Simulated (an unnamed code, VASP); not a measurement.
# Two plane-wave programs on TiTe

Contents of INCAR:

```
SYSTEM = TiTe
  PREC = Accurate
  ENCUT = 520
  EDIFF = 1E-7
  ISMEAR = -1
  SIGMA = 0.05
  LREAL = .False.
  LASPH = .True.
  NELM = 80
  ALGO = Normal
  ISIF = 2
  LWAVE = .False.
  LCHARG = .False.
  GGA = PE
  NBANDS = 26
```

KPOINTS

```
regular mesh
0
Gamma
  8 8 4
  0 0 0
```

POSCAR

```
TiTe
1.0
    3.7900747158      0.0000000000      0.0000000000
   -1.8950373579      3.2823009861      0.0000000000
    0.0000000000      0.0000000000      6.3164623648
Te Ti
2 2
Direct
    0.6666666667      0.3333333333      0.7500000000
    0.3333333333      0.6666666667      0.2500000000
    0.0000000000      0.0000000000      0.5000000000
    0.0000000000      0.0000000000      0.0000000000
```

The input input.yaml:

```yaml
crystal:
  lattice:
    - [3.7900747158, 0.0, 0.0]
    - [-1.8950373579, 3.2823009861, 0.0]
    - [0.0, 0.0, 6.3164623648]
  atoms:
    - { symbol: Te, position: [0.6666666667, 0.3333333333, 0.75] }
    - { symbol: Te, position: [0.3333333333, 0.6666666667, 0.25] }
    - { symbol: Ti, position: [0.0, 0.0, 0.5] }
    - { symbol: Ti, position: [0.0, 0.0, 0.0] }
hamiltonian:
  xc: pbe
  pseudopotentials: { kind: paw }
kpoints:
  mp_grid: { grid: [8, 8, 4] }
scf:
  occupations: { method: fermi_dirac, width: 0.05 }
output:
  forces: true
  stress: true
  eigenvalues: true
  write_density: true
  write_potential: true
  elf: true
  volumetric_format: npy
```

Change from the starting cell: volume scaled by 0.96.

Alike in both runs: task single point; functional PBE; k mesh 8 × 8 × 4; occupations fermi-dirac, width 0.05 eV; no spin polarisation.

```csv
,VASP,unnamed code
version,VASP 6.6.1,unnamed code
potentials or method,"VASP PAW PBE potentials, release 64 (Te, Ti_sv)",unnamed-code PAW
plane-wave cutoff (eV),520,420
valence electrons in the cell,36,56
```

VASP gave:

- gap on the k mesh at the Fermi level (eV): none
- pressure (GPa): 13.1
- largest component of the traceless stress (GPa): 4.90

**Question.** Which values does the unnamed code return?

**Answer.** gap on the k mesh at the Fermi level (eV): none; pressure (GPa): 13.2; largest component of the traceless stress (GPa): 4.88.

A gap of «none» marks a metal or a gap that the smearing closes. The functional is the same, so the differences come from potentials, cutoffs and numerics. The two sets of potentials don't hold the same shells in valence.

Spin-orbit coupling is left out, which matters for the levels of Te.

Cost of the runs:

|  | VASP | unnamed code |
| --- | --- | --- |
| wall time | not given | 2.8 s |
| run on | 1 core | 2 threads |
| processor | Intel Xeon Platinum 8559C (Emerald Rapids) | Arm Neoverse V1 |
| launch command | `mpirun -np 1 vasp_std > vasp.out` | `dft run input.yaml --threads 2 --pin off --max-ram 5120MiB --backend cpu --events-out ev --progress --plain --runs-dir out` |

Each run was timed once on a host shared with other jobs, which can slow it. A time includes anything else that the run computed. The unnamed code was a development build.
